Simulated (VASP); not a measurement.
Runs of VASP 6.6.1 on GaAs. Symmetry: Pmm2, No. 25, orthorhombic system. Conventional cell: a = 2.675 Å, b = 5.269 Å, c = 2.822 Å, α = 90.00°, β = 90.00°, γ = 90.00°. Around As (site symmetry mm2) lie 4 As at 2.68 to 2.82 Å and 2 Ga at 2.82 Å. Around Ga (site symmetry mm2) lie 4 Ga at 2.68 to 2.82 Å and 2 As at 2.82 Å. Measurements of this composition are mostly on another form, of space group No. 216.

```csv
task,potentials or basis,cell,k mesh,cutoff (eV),smearing,mesh quality,gap on the mesh (eV),pressure (GPa),largest force (eV/Å)
single point,"VASP PAW PBE potentials, release 64 (As_GW, Ga_d_GW)",as given,6 × 3 × 6,450,gaussian 0.02 eV,coarse,none,-,0.07
single point,"VASP PAW PBE potentials, release 64 (As, Ga_d)","atoms moved at random, drawn with an rms of 0.05 Å",10 × 5 × 9,520,fermi-dirac 0.05 eV,not flagged,none,0.1,0.08
single point,"VASP PAW PBE potentials, release 64 (As, Ga_d)",as given,10 × 5 × 9,520,fermi-dirac 0.05 eV,not flagged,none,0.1,(a)
single point,"VASP PAW PBE potentials, release 64 (As_GW, Ga_d_GW)",as given,4 × 2 × 4,450,gaussian 0.02 eV,coarse,none,-,0.15
```

Alike in all rows: level PBE; no spin polarisation.

Question: Fill in the values left out.

Answer: (a) 0.06.

Caveats: some runs use coarse meshes; the cutoff is under 1.25 times the usual one of these potentials, so pressure, stress and relaxed cells hold a basis-set (Pulay) error (some runs).

A k mesh can miss the band edges, and the runs leave out spin-orbit coupling on As, Ga.

A gap of «none» marks a metal or a gap under the smearing width.

Run times: 4 timed runs behind this (PBE single point; inputs of 2 atoms) took 5.6 to 41 s of wall time each, on one MPI rank of Intel Xeon 6975P-C (Granite Rapids) or Intel Xeon Platinum 8375C (Ice Lake). Launch command: `mpirun -np 1 vasp_std > vasp.out`. The hosts were shared, so the times are rough.
